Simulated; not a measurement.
# SiC (Moissanite 3C) (F-43m): notebook

Aim: see how the results for SiC (Moissanite 3C) move with the level of theory and the settings. Levels: r2SCAN50, HF. Tasks: band structure.

Program: an electronic-structure code. These are calculated values, not measurements. Logs are shortened: lines on timing, memory, paths and dates and some standing lists are left out, and cuts for length are marked.

## (1) The structure

Symmetry: F-43m, No. 216, cubic system. The conventional cell has a = 4.358 Å, b = 4.358 Å, c = 4.358 Å, α = 90.00°, β = 90.00°, γ = 90.00°. Around Si (site symmetry -43m) lie 4 C at 1.89 Å. C (site symmetry -43m) has 4 Si at 1.89 Å as nearest neighbours.

## (2) Band structure, r2SCAN50

input.yaml reads:

```yaml
crystal:
  lattice:
    - [0.0, 2.179, 2.179]
    - [2.179, 0.0, 2.179]
    - [2.179, 2.179, 0.0]
  atoms:
    - { symbol: Si, position: [0.0, 0.0, 0.0] }
    - { symbol: C, position: [0.75, 0.75, 0.75] }
hamiltonian:
  xc: r2scan50
  pseudopotentials: { kind: paw }
kpoints:
  mp_grid: { grid: [5, 5, 5] }
  band_path:
    path:
      - [[0.0, 0.0, 0.0], [0.5, 0.0, 0.5], [0.5, 0.25, 0.75], [0.375, 0.375, 0.75], [0.0, 0.0, 0.0], [0.5, 0.5, 0.5], [0.625, 0.25, 0.625], [0.5, 0.25, 0.75], [0.5, 0.5, 0.5], [0.375, 0.375, 0.75]]
      - [[0.625, 0.25, 0.625], [0.5, 0.0, 0.5]]
    npoints: 4
scf:
  occupations: { method: fermi_dirac, width: 0.05 }
  n_extra_bands: 6
output:
  forces: true
  stress: true
  eigenvalues: true
  fatbands: false
```

Potentials or basis: built-in PAW.

Started as:

```console
> dft run input.yaml --threads 2 --pin off --max-ram 5632MiB --backend cpu --events-out ev --progress --plain --runs-dir out
```

Output:

```text
Warning: output.stress: scf.convergence.dr2_threshold = 1e-7 eV (the SCF's general default) is looser than the 2e-10 eV advised for a printed stress (1e-10 eV for each atom of the cell: 2). What an SCF threshold leaves in a stress goes as its square root, and in the free energy as the threshold itself, and one threshold admits the most on a small cell: of the crystals measured, under no hybrid functional and no lock of the moments, on runs that ended without the residual-converged pass, on stresses that held no estimate of that error, the worst erred by over 100 MPa in a component at 1e-7 eV an atom and by under 5 at 1e-10. Set scf.convergence.dr2_threshold to 2e-10 eV or tighter. The threshold is an SCF's pass mark: one that does not reach it within its budget of iterations ends unconverged, or closes short of it on a stop that the run arms, and scf.convergence.dr2_threshold's page says what that costs each kind of run
Warning: output.stress: scf.exx.energy_threshold = 1e-6 eV is looser than the 2e-8 eV advised for a stress under a hybrid functional (1e-8 eV for each atom of the cell: 2). Every SCF of the exchange loop can meet its threshold on dr2 while the loop round them stops early: no threshold on dr2 bounds what that leaves in the stress. Set scf.exx.energy_threshold to 2e-8 eV or tighter. The threshold is the loop's pass mark: a loop that does not reach it within its budget of cycles ends unconverged, and scf.exx.energy_threshold's page has the law
Warning: RAYON_NUM_THREADS=2 ignored (pool sized by the plan → 2); use --threads N
scf.n_extra_bands = 6 over 4 filled bands (N_el = 8.0): the run solves 10 bands
Engine: dft, x86_64-unknown-linux-gnu
Pseudopotentials: kind: paw
Pseudopotential: Si, paw, valence charge 4, recommended cutoff 500 eV (meta_gga), Si.paw
Pseudopotential: C, paw, valence charge 4, recommended cutoff 500 eV (meta_gga), C.paw
Functional definition: r2SCAN50
  parameter a = 0.5
  parameter k0 = 0.174
  parameter k1 = 0.065
  parameter a1 = 4.9479
  exchange = (1 - a)*r2scan_x(k0 = k0, k1 = k1, a1 = a1) + a*exact_x
  correlation = r2scan_c
Crystal: 2 atoms, lattice volume = 20.692 Å³
Basis set: ecut = 500 eV, 531 PW (Γ), exchange–correlation on 96×96×96 points (64 copies of the dense FFT grid, shifted against one another)
Bands: 10, of which v1, the nominal top of the filled ones, is band 4 counted from 1 (3 counted from 0)
Symmetry: 24 space group operations
Space group: F-43m (ITA 216), of the structure as read, at distance tolerance 2.7e-5 Å
k-points: 10 of 125 (time reversal used)
Non-local potential: Si, projectors of the file, l = 0: 2, l = 1: 2, l = 2: 2
Non-local potential: C, projectors of the file, l = 0: 2, l = 1: 2, l = 2: 1
PAW form: soft (Blöchl's): semilocal exchange-correlation on the pseudo side does not see the compensation charge
PAW frozen core: Si, regenerated for the run's functional, and the local potential with it (the file was generated under x = pbe(κ = 0.804, μ = 0.2195149727645171), c = pbe(β = 0.06672455060314922))
PAW frozen core: C, regenerated for the run's functional, and the local potential with it (the file was generated under x = pbe(κ = 0.804, μ = 0.2195149727645171), c = pbe(β = 0.06672455060314922))
PAW one-centre angular grid: Si, 302 points (default); XC on 160 Gauss nodes
PAW one-centre angular grid: C, 302 points (default); XC on 239 of its mesh's 2573 points in the sphere
Initial density: superposition of atomic densities (neutral atoms: chi_scale 0, normalization atom), corrected by the library's trained network
Initial wavefunctions: pseudopotential atomic-orbital guess
Functional: x = r2scan, c = r2scan; τ floored in thin density (d = 2e-4 eV/Å³), warm-up for x = 0.5 r2scan + 0.5 exact, c = r2scan; τ floored in thin density (d = 2e-4 eV/Å³)
SCF iter   1: F=—  HF=-891.253378 eV  |F-HF|=—  |Δ(HF+E_count)|=         —  Δρ=6.58e-3  dr2=7.63e-3  dr2_τ=2.00e-1  ethr=1.77e-3  ⟨swp⟩=7.7  Hψ=498  notcnv=0
preconditioner: auto → none  [insulator: Δε(μ)=2.155 eV  Ē_g=17.313 eV  σ=0.050 eV  W_gap=1.00  n_scr=0 (ndim 8)  ℏωp=23.1 eV  f_vac=0.000  D(μ)=0.00/eV (n_scr^D=0)]
SCF iter   2: F=—  HF=-891.298662 eV  |F-HF|=—  |Δ(HF+E_count)|=   4.53e-2  Δρ=4.17e-3  dr2=1.82e-3  dr2_τ=6.85e-5  ethr=9.54e-5  ⟨swp⟩=3.7  Hψ=285  notcnv=0  defer=3
iter 3 solved again at ethr=3.93e-7 eV; its pass at ethr=2.28e-5 eV (dr2=3.14e-5 eV) is discarded
SCF iter   3: F=-891.298739 eV  HF=-891.298745 eV  |F-HF|=5.77e-6  |Δ(HF+E_count)|=   8.26e-5  Δρ=4.39e-4  dr2=3.04e-5  dr2_τ=1.81e-5  ethr=3.93e-7  ⟨swp⟩=3.3  Hψ=327  notcnv=0
SCF 1 stopped early in 3 iterations: F = -891.298739 eV  dr2 = 3.04e-5
Initial density: handed on by an earlier stage of this run
Initial wavefunctions: those handed on with the density
Functional: x = 0.5 r2scan + 0.5 exact, c = r2scan; τ floored in thin density (d = 2e-4 eV/Å³)
Frozen-core exchange: fock
SCF iter   1: F=—  HF=-890.855328 eV  |F-HF|=—  |Δ(HF+E_count)|=         —  Δρ=5.44e-3  dr2=3.51e-3  dr2_τ=2.07e-4  ethr=3.81e-6  ⟨swp⟩=5.5  Hψ=485  notcnv=0
preconditioner: auto → none  [insulator: Δε(μ)=5.127 eV  Ē_g=22.161 eV  σ=0.050 eV  W_gap=1.00  n_scr=0 (ndim 8)  ℏωp=23.1 eV  f_vac=0.000  D(μ)=0.00/eV (n_scr^D=0)]
SCF iter   2: F=—  HF=-890.853834 eV  |F-HF|=—  |Δ(HF+E_count)|=   1.49e-3  Δρ=1.85e-3  dr2=1.58e-3  dr2_τ=3.62e-5  ethr=3.81e-6  ⟨swp⟩=3.0  Hψ=185  notcnv=0
SCF iter   3: F=—  HF=-890.860827 eV  |F-HF|=—  |Δ(HF+E_count)|=   6.99e-3  Δρ=8.29e-4  dr2=1.29e-4  dr2_τ=3.78e-6  ethr=3.81e-6  ⟨swp⟩=3.4  Hψ=197  notcnv=0
SCF iter   4: F=—  HF=-890.861080 eV  |F-HF|=—  |Δ(HF+E_count)|=   2.53e-4  Δρ=3.52e-4  dr2=1.80e-5  dr2_τ=2.71e-7  ethr=8.35e-7  ⟨swp⟩=3.0  Hψ=178  notcnv=0
Mixer restart at iter 4: flushing history
SCF iter   5: F=-890.861090 eV  HF=-890.861092 eV  |F-HF|=1.81e-6  |Δ(HF+E_count)|=   1.24e-5  Δρ=1.59e-4  dr2=3.57e-6  dr2_τ=5.63e-8  ethr=1.60e-7  ⟨swp⟩=2.0  Hψ=155  notcnv=0
SCF 2 stopped early in 5 iterations: F = -890.861090 eV  dr2 = 3.57e-6
hybrid outer 1: dexx = +9.485e-3 eV, tail = 1.71e-5 eV
Frozen-core exchange: fock
SCF iter   1: F=—  HF=-890.861090 eV  |F-HF|=—  |Δ(HF+E_count)|=         —  Δρ=6.70e-5  dr2=5.51e-7  dr2_τ=1.46e-7  ethr=1.07e-6  ⟨swp⟩=4.1  Hψ=271  notcnv=0
preconditioner: auto → none  [insulator: Δε(μ)=5.248 eV  Ē_g=22.184 eV  σ=0.050 eV  W_gap=1.00  n_scr=0 (ndim 8)  ℏωp=23.1 eV  f_vac=0.000  D(μ)=0.00/eV (n_scr^D=0)]
SCF iter   2: F=—  HF=-890.861090 eV  |F-HF|=—  |Δ(HF+E_count)|=   1.73e-7  Δρ=2.90e-5  dr2=9.07e-8  dr2_τ=5.57e-9  ethr=5.91e-9  ⟨swp⟩=3.1  Hψ=181  notcnv=0
SCF iter   3: F=—  HF=-890.861090 eV  |F-HF|=—  |Δ(HF+E_count)|=   1.55e-8  Δρ=1.09e-5  dr2=3.17e-8  dr2_τ=1.73e-9  ethr=1.07e-9  ⟨swp⟩=3.1  Hψ=186  notcnv=0
SCF iter   4: F=-890.861090 eV  HF=-890.861090 eV  |F-HF|=1.78e-9  |Δ(HF+E_count)|=   1.10e-8  Δρ=3.59e-6  dr2=2.41e-9  dr2_τ=2.63e-11  ethr=3.24e-10  ⟨swp⟩=2.2  Hψ=160  notcnv=0
SCF 3 converged in 4 iterations: F = -890.861090 eV  dr2 = 2.41e-9
  Residual-converged pass: ⟨swp⟩=3.0  Hψ=174  notcnv=0  max |occ|·‖R‖ = 2.1e-6 eV (tolerance 2.4e-6 eV)  dr2=2.29e-9  dr2_τ=2.82e-11  dr2_onsite=8.17e-11  max |Δocc| = 0.0e0
hybrid outer 2: dexx = +4.474e-7 eV, tail = 1.64e-8 eV, Δε = 2.85e-3 eV (about 1.21e-4 eV left of the loop's levels)
NSCF: frozen V_eff on 42 k-points
hybrid SCF converged: 2 outer / 9 inner (+3 warm-up), last move |dexx| = 4.47e-7 eV, tail = 1.64e-8 eV
Stability not checked: this state was not tested for a lower state beside it, because the functional holds exact exchange (a hybrid, or Hartree-Fock), whose exchange loop this test does not read (fock_operator; see scf.lower_state_search)
Free energy (F): -890.861090 eV
Frozen-core exchange: fock
Harris-Foulkes:  -890.861090 eV  (|F-HF|=1.78e-9)
Internal energy: -890.861090 eV  (E = F + TS)
E sigma→0 (E₀):  -890.861090 eV
Fermi energy:    10.109278 eV
--- Per-component energies (eV) ---
  E_band       = 2.578251
  E_kinetic    = 136.045973
  E_local      = -102.473759  (includes V_loc(G=0)·N_el)
  E_nonlocal   = 49.097867
  E_hartree    = 32.480753
  E_xc         = -56.269675
  E_vxc        = -62.254167  (∫ρ·V_xc dr)
  E_exx        = -37.150383  (= α·E_x^exact, valence–valence)
  E_paw        = -627.625368  (= ΣΔE_a)
  E_vpaw       = -9.722509  (= ΣTr[D̂ρ^β])
  E_aug_tail   = 0.000008  (compensation charges beyond the density's cutoff)
  E_vtau       = 1.224523  (kinetic-family band-sum trace: ∫τ·v_τ [+ j·A + Jᵃ·Aᵃ] dr)
  E_ewald      = -284.783780
  E_core_change = -0.182725  (= ΣΔE_core)
  E_smearing   = -0.000000  (= −TS)
  E_closure    = -0.000001  (closes the sum)
  Σ components = -890.861090   (vs F -890.861090, Δ=0.00e0)
--- Forces (eV/Å), atoms counted from 1 ---
  atom   1  Si    -0.00000000     0.00000000     0.00000000
  atom   2  C      0.00000000    -0.00000000    -0.00000000
  max |Σ_I F_I| component: 1.48e-16 eV/Å
--- Stress (GPa, compression-positive) ---
       -6.305646      -0.000000      -0.000000
        0.000000      -6.305646       0.000000
       -0.000000       0.000000      -6.305646
  P = ⅓ Tr σ = -6.3056 GPa (-63.056 kbar)
--- Band table (eV; the first three rows and the last of 10) ---
  k-point 0: bands = ["-11.2953", "7.5028", "7.5028", "7.5028", "17.9479", "19.0051", "19.0051", "19.0051", "26.7695", "26.7695"]
  k-point 1: bands = ["-10.3834", "3.7359", "6.9760", "6.9760", "17.8159", "19.7306", "19.7306", "20.9165", "24.9733", "24.9733"]
  k-point 2: bands = ["-7.9632", "-1.5795", "6.3139", "6.3139", "17.0602", "19.0571", "19.0571", "22.3140", "28.2496", "28.2496"]
  k-point 9: bands = ["-6.0736", "-0.6610", "1.7097", "3.4235", "16.2737", "20.0390", "20.8126", "24.8795", "26.3184", "29.3789"]
```

Run time: 64 s. Hardware: 2 threads of Intel Xeon at 2.70GHz, shared host; peak memory 0.59 GiB.

What came out:

```
Free energy             : -890.8611 eV
Pressure                : -6.3 GPa
Band gap along the path : 4.71 eV, indirect (least direct gap 8.57 eV)
```

Levels at the corners of the path, in eV from the valence-band top:
| point | band 1 | band 2 | band 3 | band 4 | band 5 | band 6 | band 7 | band 8 | band 9 |
| --- | --- | --- | --- | --- | --- | --- | --- | --- | --- |
| Γ | -18.80 | 0.00 | 0.00 | 0.00 | 10.45 | 11.50 | 11.50 | 11.50 | 19.27 |
| X | -12.97 | -9.40 | -3.87 | -3.87 | 4.71 | 8.03 | 19.58 | 19.58 | 20.48 |
| W | -12.71 | -8.44 | -6.01 | -5.51 | 9.13 | 14.02 | 14.05 | 14.28 | 19.83 |
| K | -12.97 | -8.76 | -6.62 | -3.15 | 6.69 | 12.05 | 16.90 | 17.66 | 18.28 |
| Γ | -18.80 | 0.00 | 0.00 | 0.00 | 10.45 | 11.50 | 11.50 | 11.50 | 19.27 |
| L | -14.65 | -10.30 | -1.27 | -1.27 | 9.46 | 11.35 | 11.35 | 14.78 | 21.42 |
| U | -12.97 | -8.76 | -6.62 | -3.15 | 6.69 | 12.05 | 16.90 | 17.66 | 18.28 |
| W | -12.71 | -8.44 | -6.01 | -5.51 | 9.13 | 14.02 | 14.05 | 14.28 | 19.83 |
| L | -14.65 | -10.30 | -1.27 | -1.27 | 9.46 | 11.35 | 11.35 | 14.78 | 21.42 |
| K | -12.97 | -8.76 | -6.62 | -3.15 | 6.69 | 12.05 | 16.90 | 17.66 | 18.28 |
| U | -12.97 | -8.76 | -6.62 | -3.15 | 6.69 | 12.05 | 16.90 | 17.66 | 18.28 |
| X | -12.97 | -9.40 | -3.87 | -3.87 | 4.71 | 8.03 | 19.58 | 19.58 | 20.48 |

Caveat: the k mesh is coarse (spacing up to 0.50 Å⁻¹), so the values aren't converged, least of all with exact exchange; the PAW data sets come from PBE, with cores solved anew for the run's functional, which leaves a small shift of forces and pressure; the thresholds are loose for stress.

(Continued in part 2 of 2.)
